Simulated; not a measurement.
Input of a run:

File input.yaml:

```yaml
crystal:
  lattice:
    - [-1.58475, 1.58475, 5.56665]
    - [1.58475, -1.58475, 5.56665]
    - [1.58475, 1.58475, -5.56665]
  atoms:
    - { symbol: Hf, position: [0.66, 0.66, 0.0] }
    - { symbol: Hf, position: [0.34, 0.34, 0.0] }
    - { symbol: Cu, position: [0.0, 0.0, 0.0] }
hamiltonian:
  xc: lda
  pseudopotentials: { kind: paw }
kpoints:
  mp_grid: { grid: [7, 7, 7] }
  band_path:
    path:
      - [[0.0, 0.0, 0.0], [0.0, 0.0, 0.5], [-0.0405231963, 0.0405231963, 0.5], [-0.2702615981, 0.2702615981, 0.2702615981], [0.0, 0.0, 0.0], [0.5, 0.5, -0.5], [0.2702615981, 0.7297384019, -0.2702615981], [0.0, 0.5, 0.0], [0.25, 0.25, 0.25], [0.5, 0.5, -0.0405231963], [0.5, 0.5, -0.5]]
      - [[0.0, 0.0, 0.5], [0.25, 0.25, 0.25]]
    npoints: 14
scf:
  occupations: { method: fermi_dirac, width: 0.05 }
  n_extra_bands: 7
output:
  forces: true
  stress: true
  eigenvalues: true
  fatbands: true
```

Potentials or basis: built-in PAW.

Command:

```console
$ dft run input.yaml --threads 2 --pin off --max-ram 5632MiB --backend cpu --events-out ev --progress --plain --runs-dir out
```

Predict the pressure.

-7.3 GPa.

What does it give for the band gap on the k mesh?

None (metal or under the smearing width).

Predict the largest force.

0.658 eV/Å.

Forces on the atoms (eV/Å):
```
Hf   0.000  0.000 -0.658
Hf   0.000  0.000  0.658
Cu   0.000  0.000  0.000
```

Caveat: the k mesh is coarse (spacing up to 0.40 Å⁻¹), so the values aren't converged; spin-orbit coupling is left out, which moves the levels of the heavy elements; the PAW data sets come from PBE, with cores solved anew for the run's functional, which leaves a small shift of forces and pressure.

Run time: the LDA band structure behind this (3 atoms in its input) needed 7.7 s of wall time on 2 threads of Arm Neoverse V2, with a peak memory of 0.43 GiB. The host was shared with other jobs. The program was a development build.
